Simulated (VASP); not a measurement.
HfS2:

```
Hf S
1.0
     3.63966    0.00000    0.00000
    -1.81983    3.15204    0.00000
     0.00000    0.00000    6.05556
Hf S
1 2
Direct
  0.00000 0.00000 0.00000
  0.33333 0.66667 0.23605
  0.66667 0.33333 0.76395
```

The cell is a database's computed one.

* Program: VASP 6.6.1
* Task: relaxation of cell and atoms
* Functional: PBEsol
* Dispersion: D3(BJ)
* Potentials or basis: VASP PAW PBE potentials, release 64 (Hf_pv, S)
* Cutoff: 600 eV
* k mesh: 8 × 8 × 5
* Occupations: fermi-dirac, width 0.05 eV
* Spin: no spin polarisation

At the start: pressure -4.0 GPa; volume 23.16 Å³/atom.

Task: Where does the relaxation end?

Result: Over 17 steps the energy falls by 37.3 meV/atom and the volume is 20.21 Å³/atom (-12.7 %); space group P-3m1 (No. 164, to 0.05 Å).

Step by step:
| step | energy change (eV) | largest force (eV/Å) | pressure (GPa) | volume (Å³) |
| --- | --- | --- | --- | --- |
| 1 | 0.0000 | 0.0535 | -3.99 | 69.47 |
| 2 | 0.0098 | 1.0818 | 5.18 | 63.83 |
| 3 | -0.0370 | 0.4513 | -0.04 | 66.74 |
| 4 | -0.0524 | 0.3177 | -0.14 | 66.05 |
| 5 | -0.0631 | 0.0529 | -0.34 | 64.77 |
| 6 | -0.0765 | 0.0698 | -0.09 | 63.82 |
| 7 | -0.1041 | 0.1160 | 1.00 | 60.96 |
| 8 | -0.0099 | 0.0225 | 5.63 | 55.33 |
| 9 | -0.1028 | 0.2481 | 1.93 | 60.38 |
| 10 | -0.1106 | 0.0529 | 0.63 | 60.44 |
| 11 | -0.1114 | 0.0399 | 0.03 | 60.47 |
| 12 | -0.1114 | 0.0341 | 0.07 | 60.47 |
| 13 | -0.1116 | 0.0256 | 0.07 | 60.50 |
| 14 | -0.1117 | 0.0063 | 0.08 | 60.55 |
| 15 | -0.1116 | 0.0318 | 0.09 | 60.66 |
| 16 | -0.1118 | 0.0050 | 0.08 | 60.58 |
| 17 | -0.1118 | 0.0064 | -0.02 | 60.64 |

Final structure:
```xyz
3
Lattice="3.5451 0.0000 0.0000 -1.7725 3.0701 0.0000 0.0000 0.0000 5.5715" Properties=species:S:1:pos:R:3 pbc="T T T"
Hf    1.7725    3.0701    5.5715
S     0.0000    2.0467    1.4577
S     1.7725    1.0234    4.1138
```

Caveat: the PAW data sets were made with another functional, which shifts forces and pressure a little.

Run time: the PBEsol+D3(BJ) cell relaxation behind this (3 atoms in its input) needed 3.7 min on one MPI rank of Intel Xeon 6975P-C (Granite Rapids). Launch command: `mpirun -np 1 vasp_std > vasp.out`. The host was shared with other jobs.
